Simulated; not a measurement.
# LiAu: strain energy, fitted

LiAu, Pm-3m, a = 3.090 Å. The structure is a Materials Project entry; whether it is the stable form wasn't checked. The program: r2SCAN, PAW, 500 eV, Γ-centred 14×14×14 mesh on 2 atoms, Gaussian smearing 0.10 eV; no spin polarisation. Series: equal strain along all axes, cell held, atoms fixed by symmetry; x is the strain in per cent. y is the free energy over the unstrained cell, V0 = 14.752 Å³/atom.

| x (%) | y (meV/atom) |
| --- | --- |
| -6.0 | ? |
| -4.0 | 49.16 |
| -2.0 | 11.17 |
| 0.0 | 0.00 |
| 2.0 | 9.27 |
| 4.0 | 34.42 |
| 6.0 | 71.76 |

Q: Fit y = c2 x² + c3 x³ to the other rows, turn c2 into a modulus, and predict the missing energy.

A: Least squares on the rows shown. y = 2.6287 x² − 0.10730 x³. In eV per unit strain² c2 is 26.29; the stiffness is B for this strain (E = 9/2 B V0 ε², shape held): 2 × 26.29 × 160.2 / (9 × 14.752) = 63 GPa. At x = -6.0 the fit asked for gives 117.81 meV/atom. The run gave 121.98 meV/atom, so the fit is 4.17 meV/atom too low, 3.4 % of the span of the series, against an rms of 0.43 meV/atom on the fitted rows. The row lies outside the fitted range. With a term in x⁴ added, a fit to the same known rows predicts 121.60 meV/atom, so most of the miss is curvature that the known rows already hold.

Spin–orbit coupling is left out, which can shift energies with elements as heavy as these.

Cost: 7 of the runs behind this (r2SCAN single point; inputs of 2 atoms) needed 1.9 to 11 s of wall time each (median 2 s), on one thread (processor not recorded). The program was a development build.
